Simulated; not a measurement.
**BaC2 under changes of volume**

One of the cells (23.530 Å³/atom); the others are scaled copies at fixed shape and fractional positions:

```
Ba C
1.0
    -2.20352    2.20352    3.63449
     2.20352   -2.20352    3.63449
     2.20352    2.20352   -3.63449
Ba C
1 2
Direct
  0.00000 0.00000 0.00000
  0.41299 0.41299 0.00000
  0.58701 0.58701 0.00000
```

The cell comes from a database or a generator and needn't be the stable form of this composition.

* Program: an electronic-structure code
* Functional: r2SCAN
* Potentials or basis: built-in PAW
* Cutoff: 500 eV (not typed: the program's choice for these potentials)
* k mesh: 9 × 9 × 9
* Occupations: fermi-dirac, width 0.05 eV
* Spin: no spin polarisation

```csv
volume (Å³/atom),energy over the lowest point (meV/atom),pressure (GPa),gap on the mesh (eV),largest force (eV/Å)
22.118,9.30,3.2,1.85,1.099
22.589,2.32,1.6,1.90,0.454
23.059,0.00,0.0,1.95,0.151
23.530,?,?,?,?
24.000,7.62,-2.6,2.04,1.253
24.471,16.78,-3.7,2.08,1.755
24.942,29.05,-4.7,2.11,2.227
```

Task: What does the run at 23.530 Å³/atom give?

Result: Energy over the lowest point 1.90 meV/atom; pressure -1.3 GPa; gap on the mesh 2.00 eV; largest force 0.719 eV/Å.

Worked out: A Birch-Murnaghan fit of order 3 (a polynomial in V^(-2/3)) to the other rows has its minimum at 23.07 Å³/atom with B0 = V·E''(V) = 70 GPa and B' = 4.0 at fixed shape and positions, which overstates the stiffness. It gives 1.91 meV/atom at 23.530 Å³/atom, against the run's 1.90, and -dE/dV = -1.3 GPa, against -1.3. A straight line through the other rows of the gap, of slope 2.2 eV per unit of ln V, gives 1.99 eV, against the run's 2.00.

Energies are extrapolated to zero smearing.

Caveats: odd divisions of the mesh miss points on the zone boundary, where band edges often lie, so the gap on the mesh can be too wide; spin-orbit coupling is left out, which moves the levels of the heavy elements; the PAW data sets come from PBE, with cores solved anew for the run's functional, which leaves a small shift of forces and pressure; forces of over 1 eV/Å show positions far from the minimum, so gaps and moduli don't describe the material at rest (some runs).

A mesh can miss the band edges.

Time and hardware: 7 timed runs behind this (r2SCAN single point; inputs of 3 atoms) needed 5.5 to 8.6 s of wall time each (median 6.7 s), on 2 threads of AMD EPYC 7R43 (Zen 3). Launch command: `dft run input.yaml --threads 2 --pin off --max-ram 5632MiB --backend cpu --events-out ev --progress --plain --runs-dir out`. The hosts were shared, so the times are rough. The program was a development build.
